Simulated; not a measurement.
Stability checks on a candidate for ZnCdSe₂

It was relaxed at this level from a Materials Project cell.

The calculation used DFT PBE, scalar-relativistic, plane waves, PAW. Settings of the last relaxation (4-atom cell): 420 eV, 8×8×6 k points, Gaussian smearing of 0.02 eV, no spin polarisation.

```cif
data_structure
_symmetry_space_group_name_H-M 'P-4m2'
_symmetry_Int_Tables_number 115
_cell_length_a 4.1963
_cell_length_b 4.1963
_cell_length_c 6.0199
_cell_angle_alpha 90.000
_cell_angle_beta 90.000
_cell_angle_gamma 90.000
_cell_volume 106.01
loop_
_atom_site_label
_atom_site_type_symbol
_atom_site_symmetry_multiplicity
_atom_site_Wyckoff_symbol
_atom_site_fract_x
_atom_site_fract_y
_atom_site_fract_z
_atom_site_occupancy
Zn1 Zn 1 c 0.50000 0.50000 0.50000 1
Cd1 Cd 1 a 0.00000 0.00000 0.00000 1
Se1 Se 2 g 0.00000 0.50000 0.72701 1
```

The zero of energy is the elements' standard structures at the same level; no fitted shifts are applied.

Question: These tests were run: energy against the elements; random kick, then relaxation without symmetry; phonons on a 2×2×1 q mesh; elastic tensor. What do they show?

Answer:

```tsv
test	result
energy against the elements	−0.660 eV/atom
random kick, then relaxation without symmetry	returns
phonons on a 2×2×1 q mesh	no imaginary mode on the mesh, but the interpolation dips to 18i cm⁻¹ between its points
elastic tensor	least eigenvalue 12 GPa
```

It fails none of these tests outright. Competing phases weren't compared here. Undecided within the accuracy: phonons on a 2×2×1 q mesh.

The reference form of Se is held partly by dispersion forces, which this level lacks. The kick test ran on a coarse mesh. The run for the phonons used an 8×8×6 k mesh. The run for the elastic tensor used an 8×8×6 k mesh.

Wall time of the runs, where recorded: PBE single point (4 atoms), 15 s; PBE cell relaxation (4 atoms), 2.2 min; PBE elastic-constant run (4 atoms), 21 min; PBE phonon run, 32 min. They ran on one thread of Intel Xeon at 2.7 GHz. Launch command: `dft run input.yaml --threads 1 --pin off --max-ram 2560MiB --backend cpu --events-out ev --progress --plain --runs-dir out`. This isn't a like-for-like benchmark. The hosts were shared, and the program was a development build.
